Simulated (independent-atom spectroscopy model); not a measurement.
# SbO₂: photoelectron survey

Material: SbO₂, density 6.723 g/cm³ (from a cell in the Crystallography Open Database). Peak areas are calculated for a homogeneous solid (computed cross sections, dipole angular factors, TPP-2M paths, tabulated binding energies of the elements, no chemical shifts). The TPP-2M gap parameter is set to 0, which shortens the paths if the solid is an insulator. At this photon energy non-dipole terms are ignored and TPP-2M is extrapolated. Listed are full shells bound by more than 14 eV, with kinetic energy above 150 eV and area above 1 % of the strongest (a doublet is listed only if both partners pass the cuts on binding and kinetic energy, and then whole if its stronger partner passes 1 %); Auger lines and the 2s levels of N, O and F are left out, and shallow levels are bands in real solids.

Conditions: photon energy 5414.7 eV, 90° between source and analyser.

| binding energy (eV) | assignment | relative intensity |
| --- | --- | --- |
| 32.1 | Sb 4d5/2 | 2.3 |
| 33.3 | Sb 4d3/2 | 1.7 |
| 95.6 | Sb 4p | 12.6 |
| 153.2 | Sb 4s | 5.9 |
| 528.2 | Sb 3d5/2 | 15.3 |
| 532.0 | O 1s | 9.9 |
| 537.5 | Sb 3d3/2 | 11.1 |
| 766.4 | Sb 3p3/2 | 40.1 |
| 812.7 | Sb 3p1/2 | 21.9 |
| 940.0 | Sb 3s | 24.1 |
| 4132.0 | Sb 2p3/2 | 100.0 |
| 4380.0 | Sb 2p1/2 | 46.8 |
| 4698.0 | Sb 2s | 25.6 |

Q: How do the shares of the listed intensity compare with the atomic fractions?

A: Sb: 96.9 % of the intensity, 33.3 % of the atoms; O: 3.1 % of the intensity, 66.7 % of the atoms. Subshell cross sections and mean free paths differ from peak to peak.
